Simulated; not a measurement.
Set up this calculation, as the native input.

| Property | Result |
| --- | --- |
| Task | single point |
| Functional | PBE |
| Potentials or basis | built-in PAW |
| Cutoff | 420 eV (not typed: the program's choice for these potentials) |
| k mesh | 8 × 8 × 8 |
| Occupations | fermi-dirac, width 0.05 eV |
| Spin | no spin polarisation |

The system is Ba2NCl.

```
Ba Cl N
1.0
     2.06613    1.19288    7.64794
    -2.06613    1.19288    7.64794
     0.00000   -2.38576    7.64794
Ba Cl N
2 1 1
Direct
  0.75792 0.76762 0.77805
  0.23364 0.22178 0.23582
  0.00149 0.99034 0.00445
  0.49144 0.50018 0.51341
```

The cell comes from a database or a generator and needn't be the stable form of this composition.

The cell isn't the ideal one: atoms moved at random, drawn with an rms of 0.05 Å.

These files were run (other wordings do the same):

input.yaml

```yaml
crystal:
  lattice:
    - [2.0661315993, 1.192881635, 7.64794148]
    - [-2.0661315993, 1.192881635, 7.64794148]
    - [0.0, -2.3857632701, 7.64794148]
  atoms:
    - { symbol: Ba, position: [0.757923, 0.767619, 0.778049] }
    - { symbol: Ba, position: [0.233644, 0.221781, 0.235816] }
    - { symbol: Cl, position: [0.001487, -0.009663, 0.004455] }
    - { symbol: "N", position: [0.491439, 0.500185, 0.513409] }
hamiltonian:
  xc: pbe
  pseudopotentials: { kind: paw }
kpoints:
  mp_grid: { grid: [8, 8, 8] }
scf:
  occupations: { method: fermi_dirac, width: 0.05 }
output:
  forces: true
  stress: true
  eigenvalues: true
```

Potentials or basis: built-in PAW.

Command:

```console
$ dft run input.yaml --threads 2 --pin off --max-ram 5120MiB --backend cpu --events-out ev --progress --plain --runs-dir out
```

Results of the run:

* Pressure: -0.1 GPa
* Largest force: 0.350 eV/Å
* Band gap on the k mesh: 1.05 eV, direct

Caveat: spin-orbit coupling is left out, which moves the levels of the heavy elements.

Wall time 33 s on 2 threads of Intel(R) Xeon(R) Processor @ 2.70GHz (shared host), peak memory 0.76 GiB.
